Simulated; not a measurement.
GdTlTe₂ (R-3m): total moment held at 0 μB

Level of theory: DFT, PBE, PAW with the program's default frozen-core files, scalar-relativistic.

Command: `dft run input.yaml --threads 2 --pin off --max-ram 6144MiB --backend cpu --events-out ev --progress --plain --runs-dir out`

```yaml
crystal:
  lattice:
    - [2.2461994078, 1.2968438328, 8.1286502263]
    - [-2.2461994078, 1.2968438328, 8.1286502263]
    - [0.0, -2.5936876655, 8.1286502263]
  atoms:
    - { symbol: Gd, position: [0.0, 0.0, 0.0] }
    - { symbol: Tl, position: [0.5, 0.5, 0.5] }
    - { symbol: Te, position: [0.7384081, 0.7384081, 0.7384081] }
    - { symbol: Te, position: [0.2615919, 0.2615919, 0.2615919] }
magnetization:
  spin_polarized: true
  initial_magnetization: 0.0
  spin_locking: { lock_magnetization: hard }
kpoints:
  mp_grid: { grid: [7, 7, 7] }
scf:
  occupations: { method: fermi_dirac, width: 0.05 }
hamiltonian:
  xc: pbe
  pseudopotentials: { kind: paw }
output:
  forces: true
  stress: true
  eigenvalues: true
```

Log:

```
Warning: output.stress: scf.convergence.dr2_threshold = 1e-7 eV (the SCF's general default) is looser than the 4e-10 eV advised for a printed stress (1e-10 eV for each atom of the cell: 4). What an SCF threshold leaves in a stress goes as its square root, and in the free energy as the threshold itself, and one threshold admits the most on a small cell: of the crystals measured, under no hybrid fun …
basis.fft_grid_basis auto: the FFT boxes are laid along the combinations [[1, 0, -1], [0, 1, -1], [0, 0, 1]] of the cell's own vectors, 4.492, 4.492 and 8.532 Å long. The dense box has 32×32×60 points. Along the cell's own vectors, as sized, it would have 60×60×60, 3.52 times as many. Of the 12 symmetry operations that the crystal satisfies within crystal.symmetry.tolerance (time reversal apart; o …
Engine: dft
Pseudopotentials: kind: paw
Pseudopotential: Gd, paw, valence charge 18, recommended cutoff 420 eV (normal), Gd.paw
Pseudopotential: Tl, paw, valence charge 13, recommended cutoff 420 eV (normal), Tl.paw
Pseudopotential: Te, paw, valence charge 16, recommended cutoff 420 eV (normal), Te.paw
Functional definition: PBE
  parameter kappa = 0.804
  parameter beta = 0.06672455060314922
  exchange = pbe_x(kappa = kappa, mu = beta*pi^2/3)
  correlation = pbe_c(beta = beta)
Crystal: 4 atoms, lattice volume = 142.071 Å³
Basis set: ecut = 420 eV, 2799 PW (Γ), FFT grids on a1−a3, a2−a3, a3, exchange–correlation on 64×64×120 points (8 copies of the dense FFT grid, shifted against one another)
Bands: 38, of which v1, the nominal top of the filled ones, is band 32 counted from 1 (31 counted from 0)
Symmetry: 12 space group operations
Space group: R-3m (ITA 166), of the structure as read, at distance tolerance 5.2e-5 Å
k-points: 44 of 343
Non-local potential: Gd, projectors of the file, l = 0: 3, l = 1: 2, l = 2: 2, l = 3: 3
Non-local potential: Tl, projectors of the file, l = 0: 2, l = 1: 2, l = 2: 2, l = 3: 1
Non-local potential: Te, projectors of the file, l = 0: 2, l = 1: 2, l = 2: 2, l = 3: 2
PAW form: soft (Blöchl's): semilocal exchange-correlation on the pseudo side does not see the compensation charge
PAW one-centre angular grid: Gd, 590 points (default); XC on 64 Gauss nodes
PAW one-centre angular grid: Tl, 590 points (default); XC on 64 Gauss nodes
PAW one-centre angular grid: Te, 590 points (default); XC on 64 Gauss nodes
Initial density: superposition of atomic densities (chi_scale 0.1, normalization cell, long waves kept (reshape's long-wave potential 0.07 eV rms))
Initial wavefunctions: pseudopotential atomic-orbital guess
Functional: x = pbe(κ = 0.804, μ = 0.2195149727645171), c = pbe(β = 0.06672455060314922)
SCF iter   1: F=—  HF=-34756.390837 eV  |F-HF|=—  |Δ(HF+E_count)|=         —  Δρ=2.54e-1 (↑2.54e-1 ↓2.54e-1)  dr2=5.00e2  dr2_m=0.00e0  M=0.000 μB ∫|m|=0.000 μB  β_m=0.30  ethr=3.10e-3  ⟨swp⟩=6.2  Hψ=6073  notcnv=0
preconditioner: auto → Kerker (q_TF=auto, 2.382 Å⁻¹)  [metal: Δε(μ)=0.013 eV  Ē_g=6.684 eV  σ=0.050 eV  W_gap=0.06  n_scr=30 (ndim 8)  ℏωp=18.4 eV  f_vac=0.011  D(μ)=6.95/eV (n_scr^D=60)]
spin=Collinear: Kerker preconditioning applied to the charge; magnetization (m = ρ↑ − ρ↓) channel mixes plain (no charge-response kernel on spin).
[...]
automatic band count: the SCF goes on with 44 bands, as 38 were too few: the levels above may hold too much charge
[...]
SCF 1 converged in 48 iterations: F = -34732.997108 eV  dr2 = 5.68e-8
  greatest PAW one-centre occupation: 0.998 electrons in one spin orbital (limit 2), on the Te atom at site 3 (counted from 0), in its partial waves of l = 2
Following the negative reading down, search 1: the free energy F (with its fill's electron-count term) along its direction. At the converged state itself: F - F(close) = +7.276e-12 eV
  point 1 (+, 4.0e-4 eV away): F - F(close) = -4.502e-5 eV
  point 2 (+, 1.6e-3 eV away): F - F(close) = -1.799e-4 eV
  point 3 (+, 6.4e-3 eV away): F - F(close) = -7.128e-4 eV
  point 4 (+, 2.6e-2 eV away): F - F(close) = -2.731e-3 eV
  point 5 (+, 1.0e-1 eV away): F - F(close) = -9.055e-3 eV
  point 6 (+, 4.1e-1 eV away): F - F(close) = -1.284e-2 eV
  point 7 (+, 1.6e0 eV away): F - F(close) = +7.435e-2 eV
  point 8 (-, 2.6e-2 eV away): F - F(close) = -2.719e-3 eV
  point 9 (-, 1.0e-1 eV away): F - F(close) = -9.228e-3 eV
  point 10 (-, 4.1e-1 eV away): F - F(close) = -1.625e-2 eV
  point 11 (-, 1.6e0 eV away): F - F(close) = +9.439e-2 eV
Bands: 44, of which v1, the nominal top of the filled ones, is band 32 counted from 1 (31 counted from 0)
Initial density: handed on by an earlier stage of this run
Initial wavefunctions: those handed on with the density
[...]
SCF 2 converged in 18 iterations: F = -34733.032234 eV  dr2 = 5.01e-8
Following the negative reading down, search 2: the free energy F (with its fill's electron-count term) along its direction. At the converged state itself: F - F(close) = +2.037e-10 eV
  point 1 (+, 4.0e-4 eV away): F - F(close) = -9.443e-3 eV
  point 2 (+, 1.6e-3 eV away): F - F(close) = -3.694e-2 eV
  point 3 (+, 6.4e-3 eV away): F - F(close) = -1.358e-1 eV
  point 4 (+, 2.6e-2 eV away): F - F(close) = -4.112e-1 eV
  point 5 (+, 1.0e-1 eV away): F - F(close) = -8.308e-1 eV
  point 6 (+, 4.1e-1 eV away): F - F(close) = -1.107e0 eV
  point 7 (+, 1.6e0 eV away): F - F(close) = -1.321e0 eV
  point 8 (+, 6.6e0 eV away): F - F(close) = -1.352e0 eV
  point 9 (+, 2.6e1 eV away): F - F(close) = -8.050e-1 eV
[...]
SCF 3 converged in 35 iterations: F = -34735.232781 eV  dr2 = 4.64e-9
The result is that of the SCF that stage 2 started: 2.2 eV lower in free energy than the state whose close was followed first; 66 iterations were spent on what was left
Symmetry: 6 space group operations
k-points: 60 of 343
Initial density: read from a saved state, or passed on in memory by an earlier SCF of this step, an earlier step, the calling program or the single point that the run made first
Initial wavefunctions: those read from a saved state, or passed on in memory by an earlier step or the calling program
[...]
SCF 4 converged in 10 iterations: F = -34735.346729 eV  dr2 = 5.18e-9
[...]
SCF 5 converged in 2 iterations: F = -34735.346729 eV  dr2 = 1.48e-8
Symmetry: 2 space group operations
k-points: 172 of 343
[...]
SCF iter   2: F=—  HF=-34735.346718 eV  |F-HF|=—  |Δ(HF+E_count)|=   1.02e-5  Δρ=3.67e-5 (↑3.06e-5 ↓3.67e-5)  dr2=2.66e-6  dr2_m=3.83e-7  M=-0.000 μB ∫|m|=0.747 μB  ethr=1.59e-6  ⟨swp⟩=3.5  Hψ=94549  notcnv=0
SCF iter   3: F=—  HF=-34735.346728 eV  |F-HF|=—  |Δ(HF+E_count)|=   9.12e-6  Δρ=6.68e-6 (↑2.72e-6 ↓6.68e-6)  dr2=1.66e-7  dr2_m=7.79e-9  M=0.000 μB ∫|m|=0.751 μB  ethr=1.22e-8  ⟨swp⟩=3.1  Hψ=47715  notcnv=0
SCF iter   4: F=-34735.346729 eV  HF=-34735.346729 eV  |F-HF|=2.23e-8  |Δ(HF+E_count)|=   1.09e-6  Δρ=2.17e-6 (↑1.11e-6 ↓2.17e-6)  dr2=1.98e-8  dr2_m=4.16e-10  M=0.000 μB ∫|m|=0.753 μB  ethr=1.59e-10  ⟨swp⟩=3.0  Hψ=45109  notcnv=0
an SCF along what the orbitals of the run's state read of its open shells (or to have them read: on a GPU, or by another smearing), with 10 of the crystal's symmetry operations given up (172 k-points in place of 44), reached no lower state that the run goes on to. This is no proof of a minimum
SCF converged after 2 iterations
Stability not told: the SCF's own minimisation came to no verdict on its close; the lowest value that the minimisation read is 5.6e-3 (residual 1.5e-4): no lower mode is shown, and none is ruled out
Magnetization: 0.0000 μB (31.5000 up, 31.5000 down)
Absolute magnetization: 2.5699 μB (∫|ρ↑−ρ↓|, with the PAW one-centre terms)
Spin contamination: 2.9842 ħ² per cell (⟨S²⟩ above its minimum at these occupations)
Per-site moments (μB) at R_I (Å): [(-0.10232751052829425, 1.2905322520464069), (0.007098775964427278, 1.4340359132367353), (0.03310707242926372, 1.290532252046407), (0.03310707242926361, 1.2905322520464069)]
Free energy (F): -34735.346729 eV
Harris-Foulkes:  -34735.346729 eV  (|F-HF|=1.86e-8)
Internal energy: -34735.305114 eV  (E = F + TS)
E sigma→0 (E₀):  -34735.325921 eV
Entropy (-TS):   -0.041615 eV (-10.404 meV/atom)
Fermi energy:    7.964406 (↑ 8.071299, ↓ 7.857513) eV
--- Per-component energies (eV) ---
  E_band       = -599.612154
  E_kinetic    = 1089.723651
  E_local      = -6348.929276  (includes V_loc(G=0)·N_el)
  E_nonlocal   = 5.075766
  E_hartree    = 3198.368146
  E_xc         = -709.478307
  E_vxc        = -599.112582  (∫ρ·V_xc dr)
  E_paw        = -25943.294920  (= ΣΔE_a)
  E_vpaw       = -1143.098833  (= ΣTr[D̂ρ^β])
  E_aug_tail   = -0.000362  (compensation charges beyond the density's cutoff)
  E_ewald      = -6026.769813
  E_smearing   = -0.041615  (= −TS)
  E_closure    = 0.000000  (closes the sum)
  Σ components = -34735.346729   (vs F -34735.346729, Δ=0.00e0)
--- Forces (eV/Å), atoms counted from 1 ---
  atom   1  Gd     0.00000000     0.00000000     0.00000000
  atom   2  Tl     0.00000000     0.00000000     0.00000000
  atom   3  Te    -0.00000000     0.00000000     0.03392938
  atom   4  Te     0.00000000    -0.00000000    -0.03392938
  max |Σ_I F_I| component: 8.13e-20 eV/Å
--- Stress (GPa, compression-positive) ---
        0.739579       0.000003      -0.000000
       -0.000003       0.739579      -0.000000
       -0.000000      -0.000000      -0.061448
  P = ⅓ Tr σ = 0.4726 GPa (4.726 kbar)
--- Band table (eV; the first three rows and the last of 120) ---
  k-point 0 ↑: bands = ["-34.1731", "-27.7266", "-27.7264", "-27.7201", "-27.7201", "-27.7197", "-27.7197", "-27.6775", "-27.6775", "-27.6775", "-27.6775", "-12.1997", "-12.1481", "-12.1481", "-2.7903", "-2.7237", "-2.7237", "-2.6706", "-2.6706", "-2.6132", "-1.9537", "2.2639", "6.5387", "6.6284", "6.6284", "6.7350", "6.7350", "6.7492", "6.8708", "7.8037", "7.8037", "8.2565", "8.8893", "9.0676", " …
  k-point 1 ↑: bands = ["-34.1727", "-27.7265", "-27.7263", "-27.7202", "-27.7201", "-27.7196", "-27.7196", "-27.6775", "-27.6774", "-27.6774", "-27.6773", "-12.1937", "-12.1696", "-12.1524", "-2.7595", "-2.7251", "-2.7141", "-2.6899", "-2.6719", "-2.5344", "-1.9037", "2.4004", "5.9136", "6.1709", "6.5996", "6.7252", "6.8169", "6.8924", "7.1437", "7.6260", "7.6846", "8.2718", "8.8900", "8.9698", " …
  k-point 2 ↑: bands = ["-34.1717", "-27.7263", "-27.7262", "-27.7203", "-27.7201", "-27.7195", "-27.7194", "-27.6774", "-27.6773", "-27.6770", "-27.6769", "-12.2181", "-12.1791", "-12.1618", "-2.8306", "-2.7086", "-2.6948", "-2.6747", "-2.6724", "-2.2561", "-1.8017", "2.6562", "5.4001", "5.5979", "6.5293", "6.6992", "6.7135", "6.8602", "6.9154", "7.3427", "7.4993", "8.1278", "8.8808", "8.9018", " …
  k-point 59 ↓: bands = ["-34.2154", "-27.7203", "-27.7201", "-27.7144", "-27.7144", "-27.7139", "-27.7138", "-27.6729", "-27.6729", "-27.6728", "-27.6727", "-12.2409", "-12.1921", "-12.1750", "-2.7749", "-2.7111", "-2.6972", "-2.6851", "-2.6692", "-2.3280", "-2.1172", "2.6753", "5.2740", "6.5476", "6.5965", "6.6331", "6.6918", "6.8029", "7.2185", "7.4717", "7.7036", "8.4174", "8.8676", "8.9092",  …
```

Site moments (μB): Gd1 -0.10, Tl2 0.01, Te3 0.03, Te4 0.03. Cell moment 0.00 μB.

Without U a semilocal functional puts the f levels too near the Fermi level, which can change moments and the order of magnetic states; site and cell moments are spin moments. Spin–orbit coupling is left out although heavy atoms are present. In at least one run the program's final test of stability wasn't made or came to no verdict. With open f shells a run can end in a state that isn't the lowest. None of this fixes the real material's magnetic order: only patterns that fit the cell were computed, without spin fluctuations and on one mesh and smearing, with a functional that can overstate moments.

It took 13 min on 2 threads of Arm Neoverse V2 (shared host), peak memory 4.2 GiB.
